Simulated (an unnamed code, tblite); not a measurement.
# AlGaN2 with GFN1-xTB from a Python script

These are simulated results from tblite 0.8.0, not measurements. The cell began as a database structure and was relaxed with r2SCAN in plane waves (unnamed code). It may be hypothetical. All runs are without spin polarisation.

It is trigonal, P3m1 (No. 156); a = 3.143 Å, c = 5.093 Å in the conventional setting, 10.90 Å³ an atom. Al is surrounded by 4 N at 1.89–1.90 Å; Ga is surrounded by 4 N at 1.93–1.96 Å; N is surrounded by 3 Al at 1.90 Å and 1 Ga at 1.96 Å; N is surrounded by 1 Al at 1.89 Å and 3 Ga at 1.93 Å.

tblite solves periodic systems at the zone centre alone, so the script builds a cluster of 4×4×2 conventional cells (128 atoms), which folds in a coarse mesh of k points.

The script, run.py:

```python
import json
from ase import Atoms
from ase.build import make_supercell
from ase.units import Bohr, GPa, Hartree
from tblite.interface import Calculator

atoms = Atoms(['Al', 'Ga', 'N', 'N'],
              cell=[[3.14342414, 0.0, 0.0], [-1.57171207, 2.72228516, 0.0], [0.0, 0.0, 5.09298171]],
              scaled_positions=[[0.0, 0.0, 0.999328562], [0.666666667, 0.333333333, 0.497326671], [0.666666667, 0.333333333, 0.112179716], [0.0, 0.0, 0.627565061]],
              pbc=True)
cluster = make_supercell(atoms, [[4, 0, 0], [0, 4, 0], [0, 0, 2]])
calc = Calculator('GFN1-xTB', cluster.numbers, cluster.positions / Bohr, lattice=cluster.cell[:] / Bohr, periodic=cluster.pbc)
calc.set('temperature', 0.02 / Hartree)
calc.set('max-iter', 150)
res = calc.singlepoint()
levels = res.get('orbital-energies') * Hartree
nv = round(res.get('orbital-occupations').sum() / 2)
cells = len(cluster) // len(atoms)
out = {'energy_per_cell': res.get('energy') * Hartree / cells, 'homo': levels[nv - 1], 'lumo': levels[nv],
       'stress': (-res.get('virial') * Hartree / cluster.get_volume() / GPa).tolist(), 'charges': res.get('charges')[:len(atoms)].tolist(), 'electrons': 2 * nv / cells}
json.dump(out, open('results.json', 'w'))
for key, value in out.items():
    print(key, value)
```

Command: `python run.py`.

What it printed:

```
------------------------------------------------------------
  cycle        total energy    energy error   density error
------------------------------------------------------------
      1     -243.3728826422  -2.4366803E+02   1.0006029E+00
      2     -233.0103317375   1.0362551E+01   1.0037157E+00
      3     -278.1708238103  -4.5160492E+01   4.6573487E-01
      4     -287.0770090322  -8.9061852E+00   1.9208066E-01
      5     -288.7325315401  -1.6555225E+00   3.0530900E-02
      6     -288.7525122753  -1.9980735E-02   1.5154846E-02
      7     -288.6901118154   6.2400460E-02   1.9713198E-02
      8     -288.7576259524  -6.7514137E-02   5.1593204E-03
      9     -288.7598049628  -2.1790103E-03   1.5724664E-03
     10     -288.7598652305  -6.0267755E-05   1.2059702E-03
     11     -288.7599116152  -4.6384722E-05   3.6922982E-04
     12     -288.7598952496   1.6365586E-05   7.6051821E-04
     13     -288.7599191284  -2.3878703E-05   2.7815219E-04
     14     -288.7599212459  -2.1175821E-06   4.2859321E-05
     15     -288.7599212909  -4.4993158E-08   1.5998239E-05
------------------------------------------------------------

energy_per_cell -245.54867770666718
homo -12.488349348550917
lumo -11.321196519131298
stress [[20.846950603928917, -3.15064337160667e-05, 1.4488423892760446e-05], [-3.1506433716397174e-05, 20.846861296984038, 1.3365977751231182e-05], [1.4488423892561107e-05, 1.3365977750986048e-05, 22.00421827635341]]
charges [0.4115989886112725, 0.38749003041142044, -0.4083588214863545, -0.39073859498392816]
electrons 16.0
```

The cycle table is in hartree for the whole cluster, and the lines after it are in eV (the energy for one cell). The printed stress is in GPa and positive in compression, and the pressure is its mean diagonal.

GFN1-xTB gives a gap of 1.17 eV. On the same cell, plane-wave PBE (unnamed code, 12×12×6 k points and the special points) gives a gap of 2.90 eV and r2SCAN a gap of 3.39 eV; on shared hosts these took about 7.2 and 16 core-seconds on the 4-atom cell. Semilocal gaps usually lie below measured ones. xTB was fitted to molecules, so gaps, charges and pressures of solids can be far off, and the gap also depends on the size of the cluster.

The same script was run on cells scaled at fixed shape and fractional coordinates:

| volume (Å³/atom) | energy (meV/atom) | pressure (GPa, positive in compression) | gap (eV) |
| --- | --- | --- | --- |
| 9.59 | 289.7 | 53.21 | 2.28 |
| 10.24 | 112.6 | 34.65 | 1.68 |
| 10.90 | 0.0 | 21.23 | 1.17 |
| 11.55 | -65.5 | 11.39 | 0.73 |
| 12.20 | -96.3 | 4.05 | 0.36 |

The minimum lies beyond the largest of these volumes.

xTB was fitted mostly to molecules, and a small cluster samples few k points, so gaps, pressures and kinks along a curve can be far from a solid's.
